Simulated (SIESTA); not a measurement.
Crystal: BiBrO.

```
Bi Br O
1.0
     3.91600    0.00000    0.00000
     0.00000    3.91600    0.00000
     0.00000    0.00000    8.07700
Bi Br O
2 2 2
Direct
  0.50000 0.00000 0.84600
  0.00000 0.50000 0.15400
  0.50000 0.00000 0.34700
  0.00000 0.50000 0.65300
  0.50000 0.50000 0.00000
  0.00000 0.00000 0.00000
```

Program: SIESTA 5.4.2. Alike in all runs: task band structure; no spin polarisation; cell as given; k mesh 7 × 7 × 4; smearing fermi-dirac 0.05 eV; grid cutoff 800 Ry; energy shift 0.003 Ry.

Question: Order these runs on this cell by their pressure, lowest first.
A. level BLYP; potentials or basis PseudoDojo 0.4 standard (PBE files), DZP (energy shift 0.003 Ry; two zetas on semicore shells)
B. level PBEsol; potentials or basis PseudoDojo 0.4 standard (PBEsol files), DZP (energy shift 0.003 Ry; two zetas on semicore shells)
C. level LDA; potentials or basis PseudoDojo 0.4 standard (LDA files), DZP (energy shift 0.003 Ry; two zetas on semicore shells)

Answer: C (-0.2 GPa), B (2.5 GPa), A (10.9 GPa).

Caveats: the basis of atomic orbitals isn't converged, which shifts pressures, moduli and gaps; the potentials were made for another functional, which shifts forces and pressure (some runs).

Not every run made on this cell is shown here.

Wall times with 6 atoms in the input: LDA band structure, 4.5 min; BLYP band structure, 4.5 min; PBEsol band structure, 4.9 min. They ran on one thread of Intel Xeon at 2.5 GHz (Skylake/Cascade Lake). Launch command: `siesta BiBrO.fdf > BiBrO.out 2>&1`. Each time covers all that its run computed. The hosts were shared, so the times are rough.
